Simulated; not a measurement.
System: NdSiRu (parent space group No. 129, strained and rattled), 6 atoms in the cell.

```yaml
crystal:
  lattice:
    - [4.19018, 0.04760, -0.02217]
    - [0.04760, 4.17034, 0.03165]
    - [-0.03596, 0.05133, 6.84360]
  atoms:
    - { symbol: Nd, position: [0.28398, 0.39572, 0.14361] }
    - { symbol: Nd, position: [0.76356, 0.88299, 0.80003] }
    - { symbol: Si, position: [0.28357, 0.37232, 0.63163] }
    - { symbol: Si, position: [0.75600, 0.88960, 0.28871] }
    - { symbol: Ru, position: [0.75600, 0.36775, 0.46273] }
    - { symbol: Ru, position: [0.27464, 0.88481, 0.45563] }
```
Lattice in Å, positions in fractions of it.

Code and potentials: all-electron LAPW. Settings: k-mesh 3×3×2 Γ-centred; Fermi–Dirac smearing of 0.15 eV; no spin polarisation; no spin–orbit coupling.

Plain PBE gives:

| Quantity | Value |
| --- | --- |
| Pressure | 2.44 GPa |

```tsv
atom	Fx (eV/Å)	Fy (eV/Å)	Fz (eV/Å)
Nd1	-0.485	-0.042	-0.223
Nd2	0.295	-0.192	-0.390
Si3	-1.124	0.436	1.035
Si4	0.938	-0.602	-0.865
Ru5	1.542	1.075	-0.036
Ru6	-1.167	-0.674	0.479
```

(1) What changes under r²SCAN?

Answers

(1) The pressure drops by 1.16 GPa to 1.28 GPa; the forces move by 231 meV/Å (rms):

```json
{"atom": "Nd1", "Fx (eV/Å)": "-0.525", "Fy (eV/Å)": "-0.061", "Fz (eV/Å)": "-0.084"}
{"atom": "Nd2", "Fx (eV/Å)": "0.318", "Fy (eV/Å)": "-0.191", "Fz (eV/Å)": "-0.582"}
{"atom": "Si3", "Fx (eV/Å)": "-1.120", "Fy (eV/Å)": "0.425", "Fz (eV/Å)": "0.697"}
{"atom": "Si4", "Fx (eV/Å)": "0.936", "Fy (eV/Å)": "-0.584", "Fz (eV/Å)": "-0.503"}
{"atom": "Ru5", "Fx (eV/Å)": "1.522", "Fy (eV/Å)": "1.086", "Fz (eV/Å)": "0.063"}
{"atom": "Ru6", "Fx (eV/Å)": "-1.131", "Fy (eV/Å)": "-0.675", "Fz (eV/Å)": "0.408"}
```

The k-mesh is coarse, so these values belong to this mesh and can lie far from the converged ones. The open f shell is treated without spin here, so this is a model state and not the ground state. With an open f shell the self-consistent state may not be the lowest one.
